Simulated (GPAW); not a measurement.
A run of GPAW 26.7.0 is set up as follows.

run.py

```python
from ase import Atoms
from ase.calculators.mixing import SumCalculator
from ase.filters import FrechetCellFilter
from ase.io import write
from ase.optimize import LBFGS
from dftd4.ase import DFTD4
from gpaw import GPAW, PW

atoms = Atoms(['Al'],
              cell=[[0.0, 2.024805, 2.024805],
                    [2.024805, 0.0, 2.024805],
                    [2.024805, 2.024805, 0.0]],
              scaled_positions=[[0.0, 0.0, 0.0]],
              pbc=True)

calc = GPAW(mode=PW(600),
            xc='RPBE',
            kpts={'size': (11, 11, 11), 'gamma': True},
            occupations={'name': 'fermi-dirac', 'width': 0.05},
            nbands=7,
            convergence={'density': 1e-05, 'forces': 0.0001},
            maxiter=150,
            txt='gpaw.txt')
atoms.calc = SumCalculator([calc, DFTD4(method='rpbe')])
opt = LBFGS(FrechetCellFilter(atoms), trajectory='relax.traj', logfile='-')
done = opt.run(fmax=0.02, steps=60)
calc.write('gs.gpw')
write('result.traj', atoms)
print('Converged:', done)
print('Cell:', atoms.cell.cellpar().round(4))
print('Volume:', round(atoms.get_volume(), 4))
print(atoms.get_scaled_positions().round(5))
```

Potentials or basis: the program's PAW data sets (release 1.2.1) made for this functional, pw.

Command:

```console
$ OMP_NUM_THREADS=1 python run.py
```

Task: What does it give for the band gap on the k mesh?

Result: None (metal or under the smearing width).

Task: Predict the space group after relaxing (to 0.05 Å).

Result: Fm-3m (No. 225).

Task: What does it give for the relaxed cell?

Result: a = 2.807 Å, b = 2.807 Å, c = 2.807 Å, α = 60.00°, β = 60.00°, γ = 60.00°.

The path:
| step | energy change (eV) | largest force (eV/Å) | pressure (GPa) | volume (Å³) |
| --- | --- | --- | --- | --- |
| 1 | 0.0000 | 0.0000 | -4.80 | 16.60 |
| 2 | -0.0088 | 0.0000 | -3.23 | 16.25 |
| 3 | -0.0151 | 0.0000 | 0.25 | 15.60 |
| 4 | -0.0152 | 0.0000 | -0.01 | 15.64 |

Caveat: the real-space grid changes only in steps as the cell moves; pairwise dispersion overbinds metals, which lowers pressure and volume.

The cell as given is a measured one (16.60 Å³/atom); RPBE+D4 puts the equilibrium volume -5.8 % from it, thermal expansion not counted.

The RPBE+D4 cell relaxation behind this took 23 s (wall time) on one thread of Arm Neoverse V1. The host was shared with other jobs.
